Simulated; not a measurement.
**A family in space group I4/mmm**

The calculation used an electronic-structure code, DFT, PBE, all-electron LAPW, scalar-relativistic.

All cells have space group I4/mmm and are held fixed (conventional cell and sites). Prototypes and MP cells are computed structures that needn't be known or stable phases of these compounds. Gaps are the smallest over the k mesh and a high-symmetry path; Bader charges come from PAW runs of the same cells. Open d or f shells run without spin or U come out metallic where the real compound may not be. Semilocal functionals give too small gaps and can close them; gaps under 0.4 eV may also close off the mesh.

No spin–orbit coupling, which matters for the heavy atoms here.

HfH2: a = 3.48 Å, b = 3.48 Å, c = 4.36 Å; Hf 2a (0.000 0.000 0.000), H 4d (0.000 0.500 0.250); 12×12×12 mesh, smearing 0.03 eV, COD 2310961, reported
ThH2: a = 4.10 Å, b = 4.10 Å, c = 5.03 Å; Th 2a (0.000 0.000 0.000), H 4d (0.000 0.500 0.250); 8×8×8 mesh, smearing 0.02 eV, COD 2310939, reported
ZrH2: a = 3.52 Å, b = 3.52 Å, c = 4.45 Å; Zr 2a (0.000 0.000 0.000), H 4d (0.000 0.500 0.250); 12×12×12 mesh, smearing 0.02 eV, COD 2310940, reported, may be off

```tsv
compound	P (GPa)	gap (eV)	Bader charges (e)
ThH2	-3.3	none	Th +1.50, H -0.75
ZrH2	0.3	none	Zr +1.49, H -0.75
```

(1) Predict the row of HfH2 (no spin polarisation).

## Answers

(1) P (GPa): -0.5, gap (eV): none, Bader charges (e): Hf +1.51, H -0.76.

Timing: 6 timed runs behind this (inputs of 3 atoms) took 15 to 38 s of wall time each (median 21 s), on one thread (processor not recorded). The program was a development build.
